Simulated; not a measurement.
**Structure relaxation of GaNi**

The calculation used an electronic-structure code, DFT PBE, scalar-relativistic, plane waves, PAW. Cutoff 420 eV, Γ-centred k mesh, Gaussian smearing, no spin polarisation in the final step.

This is the end of a relaxation of cell and atoms.

```yaml
crystal:
  lattice:
    - [2.91802, 0.00000, 0.00000]
    - [0.00000, 2.91802, 0.00000]
    - [0.00000, 0.00000, 2.91802]
  atoms:
    - { symbol: Ga, position: [0.00000, 0.00000, 0.00000] }
    - { symbol: Ni, position: [0.50000, 0.50000, 0.50000] }
```

Energies over the elements count from the elements' standard structures at the same level, with no empirical corrections.

Question: What space group does it have?

Answer: Pm-3m (No. 221). Conventional cell: a = 2.918 Å. Around Ga lie 8 Ni at 2.53 Å and 6 Ga at 2.92 Å; around Ni lie 8 Ga at 2.53 Å and 6 Ni at 2.92 Å.

Question: What is its formation energy per atom?

Answer: -0.35 eV/atom.

Question: Is it a metal?

Answer: Yes, bands cross the Fermi level on the 18×18×18 mesh.

The final run used a 18×18×18 mesh on its 2-atom cell and 0.10 eV smearing. For metals, differences of a few meV/atom aren't resolved.

Cost: 3 runs of about 0.56 core-minutes in all, on Arm Neoverse V1 (shared hosts).